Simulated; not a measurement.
# MoP2: further runs on the relaxed cell, part 4 of 4

This session takes MoP2 and sets out to relax it again with other functionals.

DFT PBE, scalar-relativistic, plane waves, PAW. The steps go on from the part before. Steps at another level of theory say so in their titles or inputs.

## (7) A look at that input

The program finished normally. That alone doesn't make the input a sound one.

Look at the input: scf.convergence.dr2_threshold is 1.0e-16. The risk: threshold needlessly tight. Here it did no harm, as the sound run's energy shows (within 1 meV an atom).

The way back: delete scf.convergence.dr2_threshold (the default then holds).

| run | ending | energy change | pressure (GPa) | gap (eV) | force (eV/Å) | cycles | time |
| --- | --- | --- | --- | --- | --- | --- | --- |
| step 5 | converged | 0 | 0.0 | 0.00 | 0.00 | - | 2.4 min |
| altered | converged | 0.0 meV/atom | 0.0 | 0.00 | 0.00 | 13 | 31 s |

The changed convergence setting doesn't alter the result here (within 0.5 meV/atom).

## (8) Relaxed cells side by side

Lengths are those of the vectors of the cell that was run.

| functional | a (Å) | b (Å) | c (Å) | volume (Å³/atom) | against the listed cell | gap on the mesh (eV) |
| --- | --- | --- | --- | --- | --- | --- |
| PBE | 5.831 | 5.831 | 5.007 | 14.81 | +0.4 % | 0.00 |
| LDA | 5.757 | 5.757 | 4.932 | 14.17 | -3.9 % | 0.00 |
| PBE+D3(BJ) | 5.777 | 5.777 | 4.942 | 14.29 | -3.1 % | 0.00 |

## (9) Outcome

What follows sums up all 4 parts.

| quantity | value |
| --- | --- |
| step 3, run with occupations.method fixed, width left out (against step 2) | converged, 6 SCF cycles; not a sound result |
| step 6, run with dr2_threshold 1.0e-16 (against step 5) | converged, 13 SCF cycles |

What this shows: The volumes rise in the order LDA, PBE+D3(BJ), PBE, over 4.5 %.

Wall-clock times with 6 atoms in the input, where recorded: LDA cell relaxation, 2.3 min; PBE+D3(BJ) cell relaxation, 2.4 min; PBE cell relaxation, 2.6 min. They ran on 2 threads of Arm Neoverse V2. Launch command: `dft run input.yaml --threads 2 --pin off --max-ram 5120MiB --backend cpu --events-out ev --progress --plain --runs-dir out`. This isn't a like-for-like benchmark. The hosts were shared with other jobs. The program was a development build.
